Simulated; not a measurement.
TiSe: relaxation of cell and atoms with PBE+D3(BJ)

TiSe:

```
Se Ti
1.0
     3.55900    0.00000    0.00000
    -1.77950    3.08218    0.00000
     0.00000    0.00000    6.22000
Se Ti
2 2
Direct
  0.66667 0.33333 0.75000
  0.33333 0.66667 0.25000
  0.00000 0.00000 0.50000
  0.00000 0.00000 0.00000
```

- Program: an electronic-structure code
- Task: relaxation of cell and atoms
- Functional: PBE
- Dispersion: D3(BJ)
- Potentials or basis: built-in PAW
- Cutoff: 420 eV (not typed: the program's choice for these potentials)
- k mesh: 9 × 9 × 5
- Occupations: fermi-dirac, width 0.05 eV
- Spin: no spin polarisation

```json
{
  "Relaxed volume": "16.45 Å³/atom",
  "Relaxed cell": "a = 3.353 Å, b = 3.353 Å, c = 6.757 Å, α = 90.00°, β = 90.00°, γ = 120.00°",
  "Space group after relaxing (to 0.05 Å)": "P6_3/mmc (No. 194)",
  "Energy gained by relaxing": "66.4 meV/atom",
  "Ionic steps": "9",
  "Pressure after relaxing": "0.0 GPa",
  "Band gap on the k mesh": "none (metal or under the smearing width)"
}
```

The path:
```csv
step,energy change (eV),largest force (eV/Å),volume (Å³)
1,0.0000,0.0000,68.23
2,-0.2005,0.0000,67.17
3,-0.2526,0.0000,64.86
4,-0.2647,0.0000,65.93
5,-0.2652,0.0000,65.90
6,-0.2653,0.0000,65.79
7,-0.2656,0.0000,65.79
8,-0.2656,0.0000,65.80
9,-0.2656,0.0000,65.80
```

Final structure:
```
Se Ti
1.0
     3.35329    0.00000    0.00000
    -1.67665    2.90404    0.00000
     0.00000    0.00000    6.75702
Se Ti
2 2
Direct
  0.66667 0.33333 0.75000
  0.33333 0.66667 0.25000
  0.00000 0.00000 0.50000
  0.00000 0.00000 0.00000
```

Levels at points of the mesh, in eV from the Fermi level:
| k point | band 25 | band 26 | band 27 | band 28 | band 29 | band 30 | band 31 | band 32 |
| --- | --- | --- | --- | --- | --- | --- | --- | --- |
| (0.00, 0.00, 0.00) | -2.09 | -0.77 | -0.77 | -0.18 | -0.18 | 0.06 | 0.06 | 1.13 |

Run time: 28 s on 2 threads of Arm Neoverse V1, on a shared host, peak memory 0.4 GiB.

Caveat: the plane-wave basis is chosen anew once the cell has moved, so the energies of steps on either side of that aren't comparable; pairwise dispersion overbinds metals, which lowers pressure and volume.
